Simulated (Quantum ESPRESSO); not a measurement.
Crystal: LiO.

```
O Li
1.0
     2.53812    0.00000    0.00000
     0.00000    2.53812    0.00000
     0.00000    0.00000    2.53812
O Li
1 1
Direct
  0.00000 0.00000 0.00000
  0.50000 0.50000 0.50000
```

The cell comes from a database or a generator and needn't be the stable form of this composition.

Base run:

| Quantity | Value |
| --- | --- |
| Program | Quantum ESPRESSO 7.5 |
| Functional | LDA |
| Potentials or basis | PseudoDojo 0.4.1 SR LDA standard |
| Cutoff | 1143 eV |
| Density cutoff | 4572 eV |
| k mesh | 10 × 10 × 10 |
| Occupations | fermi-dirac, width 0.05 eV |
| Spin | no spin polarisation |

Its results: band gap on the k mesh none (metal or under the smearing width); pressure -12.9 GPa.

Problem. The run is repeated on the same cell with these changes: functional from LDA to PBEsol; potentials or basis from PseudoDojo 0.4.1 SR LDA standard to PseudoDojo 0.4.1 SR PBEsol standard. What comes out?

Solution. Band gap on the k mesh none (metal or under the smearing width); pressure -8.1 GPa.

Caveats: an odd number of electrons without spin polarisation forces a metal; a magnetic or distorted state may lie lower.

Not every run made on this cell is shown here.

Wall time of the runs with 2 atoms in the input: LDA band structure, 15 s; PBEsol band structure, 15 s. They ran on one thread of Arm Neoverse V1. The times give a sense of scale, and aren't a controlled comparison. The hosts were shared with other jobs.
